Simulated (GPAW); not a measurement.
# Cr2C (P-3m1) in GPAW: notebook, part 2 of 2

GPAW 26.7.0. Earlier steps stand in the parts before.

## Step 5: Band structure, PBEsol+U, collinear spin, ferromagnetic start

run.py reads:

```python
from ase import Atoms
from ase.dft.bandgap import bandgap
from ase.io import write
from ase.units import GPa
from gpaw import GPAW, PW, setup_paths

setup_paths.insert(0, '.')

atoms = Atoms(['Cr', 'Cr', 'C'],
              cell=[[2.815536182, 0.0, 0.0],
                    [-1.407768091, 2.4383258589, 0.0],
                    [0.0, 0.0, 4.23091597]],
              scaled_positions=[[0.3333333333, 0.6666666667, 0.7532927],
                                [0.6666666667, 0.3333333333, 0.2467073],
                                [0.0, 0.0, 0.5]],
              pbc=True)
atoms.set_initial_magnetic_moments([3.0, 3.0, 0.0])

calc = GPAW(mode=PW(800),
            xc='PBEsol',
            kpts={'size': (8, 8, 5), 'gamma': True},
            occupations={'name': 'fermi-dirac', 'width': 0.05},
            setups={'Cr': ':d,3.0'},
            nbands=20,
            convergence={'density': 1e-05, 'energy': 1e-05},
            maxiter=150,
            txt='gpaw.txt')
atoms.calc = calc
energy = atoms.get_potential_energy()
forces = atoms.get_forces()
stress = atoms.get_stress()
calc.write('gs.gpw')
write('result.traj', atoms)
print(f'Energy: {energy:.6f} eV')
print('Forces (eV/A):')
print(forces.round(4))
print('Stress (GPa):', (stress / GPa).round(3))
print('Moments:', calc.get_magnetic_moments().round(3))
print('Fermi level:', round(calc.get_fermi_level(), 4), 'eV')
print(f'Gap: {bandgap(calc)[0]:.4f} eV, direct: {bandgap(calc, direct=True)[0]:.4f} eV')

path = atoms.cell.bandpath('GMKGALHA,LM,KH', npoints=80, eps=1e-4)
bs_calc = calc.fixed_density(kpts=path, symmetry='off', nbands=30,
                             convergence={'bands': 'CBM+6.0', 'eigenstates': 1e-6}, txt='bands.txt')
bs = bs_calc.band_structure()
bs.write('bs.json')
print(f'Gap on the path: {bandgap(bs_calc)[0]:.4f} eV')
```

Potentials or basis: PAW data sets generated in the run's folder for this functional, pw.

Launch:

```sh
> gpaw-setup -f PBEsol C Cr
> OMP_NUM_THREADS=1 python run.py
```

gpaw.txt:

```text
__  _  _
 | _ |_)|_||  |
 |__||  | ||/\| - 26.7.0

Input parameters:
  mode=PW(ecut=800.0),
  convergence={'density': 1e-05, 'energy': 1e-05},
  kpts=MonkhorstPack(size=(8, 8, 5), gamma=True),
  maxiter=150,
  nbands=20,
  occupations=Occupations(name='fermi-dirac', width=0.05),
  setups={'Cr': ':d,3.0'},
  xc=XC(name='PBEsol')

Diagonalizing LCAO Hamiltonian
Converting LCAO to pw mode

        Cr

       C
           Cr

Atoms  # Å, Bohr magnetons
|   | symbol |         x |        y |        z |    initial magnetic moments |
|---|--------|-----------|----------|----------|-----------------------------|
| 0 |     Cr | -0.000000 | 1.625551 | 3.187118 | ( 0.0000,  0.0000,  3.0000) |
| 1 |     Cr |  1.407768 | 0.812775 | 1.043798 | ( 0.0000,  0.0000,  3.0000) |
| 2 |      C |  0.000000 | 0.000000 | 2.115458 | ( 0.0000,  0.0000,  0.0000) |

Unit cell  # Å
| periodic |         x |        y |        z |  lengths |     angles |
|----------|-----------|----------|----------|----------|------------|
|      yes |  2.815536 | 0.000000 | 0.000000 | 2.815536 |  90.000000 |
|      yes | -1.407768 | 2.438326 | 0.000000 | 2.815536 |  90.000000 |
|      yes |  0.000000 | 0.000000 | 4.230916 | 4.230916 | 120.000000 |

Number of symmetries: 12
Symmetry operations  # r_c * U_cc + t_c -> r_c
|    | kind |            matrix            |
|----|------|------------------------------|
|  0 |  σ   |  1, 1, 0,  0,-1, 0,  0, 0, 1 |
|  1 |  S6  |  1, 1, 0, -1, 0, 0,  0, 0,-1 |
|  2 |  E   |  1, 0, 0,  0, 1, 0,  0, 0, 1 |
|  3 |  C2  |  1, 0, 0, -1,-1, 0,  0, 0,-1 |
|  4 |  C2  |  0, 1, 0,  1, 0, 0,  0, 0,-1 |
|  5 |  C3  |  0, 1, 0, -1,-1, 0,  0, 0, 1 |
|  6 |  S6  |  0,-1, 0,  1, 1, 0,  0, 0,-1 |
|  7 |  σ   |  0,-1, 0, -1, 0, 0,  0, 0, 1 |
|  8 |  σ   | -1, 0, 0,  1, 1, 0,  0, 0, 1 |
|  9 |  i   | -1, 0, 0,  0,-1, 0,  0, 0,-1 |
| 10 |  C3  | -1,-1, 0,  1, 0, 0,  0, 0, 1 |
| 11 |  C2  | -1,-1, 0,  0, 1, 0,  0, 0,-1 |

BZ-sampling:
  Number of BZ points: 320
  Number of IBZ points: 40

[... 125 lines left out ...]
- Maximum integral of absolute [dens]ity change: 1e-05 electrons / valence electron
- Maximum [total energy] change in last 3 cyles: 1e-05 eV / valence electron
- Maximum integral of absolute [eigenst]ate change: 4e-08 eV^2 / valence electron
maximum number of iterations: 150

SCF iterations
|iter     | |      energy | eigst |  dens |  magmom |
|---------|-|-------------|-------|-------|---------|
|iter:   1| |  -23.677951 | +0.22 |       |  +5.9865|
|iter:   2| |  -23.260715 | -1.45 | -0.62 |  +5.9233|
|iter:   3| |  -22.843380 | -0.70 | -0.66 |  +5.4569|
|iter:   4| |  -22.994420 | -1.78 | -0.97 |  +5.1795|
|iter:   5| |  -23.150423 | -2.02 | -1.16 |  +4.8868|
|iter:   6| |  -23.168033 | -2.83 | -1.74 |  +4.8585|
|iter:   7| |  -23.178706 | -3.13 | -1.85 |  +4.9039|
|iter:   8| |  -23.182450 | -3.81 | -2.13 |  +4.9885|
|iter:   9| |  -23.185121 | -3.90 | -2.44 |  +5.0645|
|iter:  10| |  -23.186109 | -4.46 | -2.85 |  +5.0757|
|iter:  11| |  -23.187660 | -3.97 | -2.96 |  +5.1100|
|iter:  12| |  -23.188171 | -4.35 | -2.95 |  +5.1014|
|iter:  13| |  -23.188640 | -4.01 | -3.10 |  +5.1268|
|iter:  14| |  -23.188589 | -5.09 | -3.00 |  +5.1150|
|iter:  15| |  -23.188602c| -5.35 | -3.53 |  +5.1179|
|iter:  16| |  -23.188600c| -6.33 | -3.49 |  +5.1210|
|iter:  17| |  -23.188581c| -6.14 | -3.48 |  +5.1221|
|iter:  18| |  -23.188620c| -5.35 | -3.40 |  +5.1290|
|iter:  19| |  -23.188565c| -5.09 | -3.80 |  +5.1300|
|iter:  20| |  -23.188592c| -5.72 | -3.45 |  +5.1363|
|iter:  21| |  -23.188575c| -6.00 | -4.11 |  +5.1417|
|iter:  22| |  -23.188568c| -6.65 | -4.07 |  +5.1447|
|iter:  23| |  -23.188571c| -6.85 | -4.46 |  +5.1435|
|iter:  24| |  -23.188569c| -7.30 | -4.75 |  +5.1432|
|iter:  25| |  -23.188569c| -7.60c| -5.01c|  +5.1426|

Converged in 25 steps
Energy contributions relative to reference atoms: (reference = -58129.210187)

Energy contributions:
  Kinetic:          32.905733
  Coulomb:         -33.231676
  Zero:              0.422934
  External:          0.000000
  Xc:              -23.273120
  Entropy:          -0.024881
  Spinorbit:         0.000000
  ----------------------------
  Free energy:     -23.201010
  Extrapolated:    -23.188569

dipole moment: (-2.794258, -4.839797, 0.000047)  # |e|*Ang

Total magnetic moment: (0.000000, 0.000000, 5.142619)

Local magnetic moments
|        x |        y |         z |
|----------|----------|-----------|
| 0.000000 | 0.000000 |  2.575182 |  # Cr   0
| 0.000000 | 0.000000 |  2.575182 |  # Cr   1
| 0.000000 | 0.000000 | -0.208174 |  # C    2

Fermi level: 11.013
Eigenvalues  # (at kpt = [0.000, 0.000, 0.000])
| band index |      eig [eV] | occ [0-1] |      eig [eV] | occ [0-1] |
|------------|---------------|-----------|---------------|-----------|
|          0 |        -2.075 |     1.000 |        -2.112 |     1.000 |
|          1 |         4.178 |     1.000 |         5.653 |     1.000 |
|          2 |         6.976 |     1.000 |         8.789 |     1.000 |
|          3 |         6.976 |     1.000 |         8.789 |     1.000 |
|          4 |         8.478 |     1.000 |         9.148 |     1.000 |
|          5 |         8.759 |     1.000 |        13.158 |     0.000 |
[... 8 lines left out ...]
|         14 |        17.485 |     0.000 |        19.440 |     0.000 |
|         15 |        22.216 |     0.000 |        22.905 |     0.000 |
|        ... |               |           |               |           |
|         19 |        22.705 |     0.000 |        24.663 |     0.000 |

No gap
No difference between direct/indirect transitions

Forces  # eV/Ang
|        x |        y |        z |
|----------|----------|----------|
| -0.00000 |  0.00000 |  0.66046 |  # Cr   0
|  0.00000 | -0.00000 | -0.66046 |  # Cr   1
|  0.00000 |  0.00000 |  0.00000 |  # C    2

Stress tensor  # eV/Ang^3
|         x |         y |         z |
|-----------|-----------|-----------|
| -0.261911 |  0.000000 |  0.000000 |
|  0.000000 | -0.261911 |  0.000000 |
|  0.000000 |  0.000000 | -0.370654 |

# Writing to gs.gpw (mode='')
```

Wall time 2.4 min (1 thread of Arm Neoverse V2, shared host); peak memory 0.38 GiB.

Results:

| Property | Result |
| --- | --- |
| Free energy | -23.2010 eV |
| Pressure | 47.8 GPa |
| Largest force | 0.660 eV/Å |
| Band gap along the path | none (metal or under the smearing width) |
| Net moment | 5.14 μB per cell |
| Site moments | Cr +2.58; C -0.21 μB |

Forces on the atoms (eV/Å):
```
Cr   0.000  0.000  0.660
Cr   0.000  0.000 -0.660
C    0.000  0.000  0.000
```

Levels at the corners of the path, in eV from the Fermi level:
Spin up:
```tsv
point	band 9	band 10	band 11	band 12	band 13	band 14
Γ	-1.40	-1.40	-0.90	-0.90	2.16	6.47
M	-0.31	0.62	0.85	0.88	2.01	3.57
K	-0.38	-0.25	0.90	0.90	1.84	4.45
Γ	-1.40	-1.40	-0.90	-0.90	2.16	6.47
A	-0.77	-0.77	-0.16	-0.16	4.64	5.68
L	-0.54	-0.40	-0.17	0.36	1.67	5.39
H	-0.64	-0.64	1.26	1.26	3.25	3.44
A	-0.77	-0.77	-0.16	-0.16	4.64	5.68
L	-0.54	-0.40	-0.17	0.36	1.67	5.39
M	-0.31	0.62	0.85	0.88	2.01	3.57
K	-0.38	-0.25	0.90	0.90	1.84	4.45
H	-0.64	-0.64	1.26	1.26	3.25	3.44
```
Spin down:
| point | band 1 | band 2 | band 3 | band 4 | band 5 | band 6 | band 7 | band 8 | band 9 | band 10 |
| --- | --- | --- | --- | --- | --- | --- | --- | --- | --- | --- |
| Γ | -13.13 | -5.36 | -2.22 | -2.22 | -1.87 | 2.14 | 2.14 | 2.66 | 2.91 | 2.92 |
| M | -10.70 | -6.05 | -3.21 | -2.74 | -1.11 | -0.59 | 1.04 | 4.47 | 4.55 | 5.23 |
| K | -10.45 | -4.72 | -4.72 | -2.91 | -0.62 | -0.04 | -0.04 | 4.56 | 4.56 | 5.00 |
| Γ | -13.13 | -5.36 | -2.22 | -2.22 | -1.87 | 2.14 | 2.14 | 2.66 | 2.91 | 2.92 |
| A | -12.70 | -6.86 | -2.45 | -2.45 | 0.41 | 1.04 | 2.03 | 2.03 | 3.59 | 3.59 |
| L | -10.71 | -5.85 | -3.69 | -2.53 | -0.45 | -0.17 | 1.15 | 2.72 | 3.84 | 4.93 |
| H | -10.40 | -4.72 | -4.72 | -3.55 | 0.28 | 0.28 | 0.69 | 3.48 | 3.89 | 3.89 |
| A | -12.70 | -6.86 | -2.45 | -2.45 | 0.41 | 1.04 | 2.03 | 2.03 | 3.59 | 3.59 |
| L | -10.71 | -5.85 | -3.69 | -2.53 | -0.45 | -0.17 | 1.15 | 2.72 | 3.84 | 4.93 |
| M | -10.70 | -6.05 | -3.21 | -2.74 | -1.11 | -0.59 | 1.04 | 4.47 | 4.55 | 5.23 |
| K | -10.45 | -4.72 | -4.72 | -2.91 | -0.62 | -0.04 | -0.04 | 4.56 | 4.56 | 5.00 |
| H | -10.40 | -4.72 | -4.72 | -3.55 | 0.28 | 0.28 | 0.69 | 3.48 | 3.89 | 3.89 |

Caveat: the pressure on the cell as given is tens of GPa; the U is typed as a test and isn't derived for this compound.
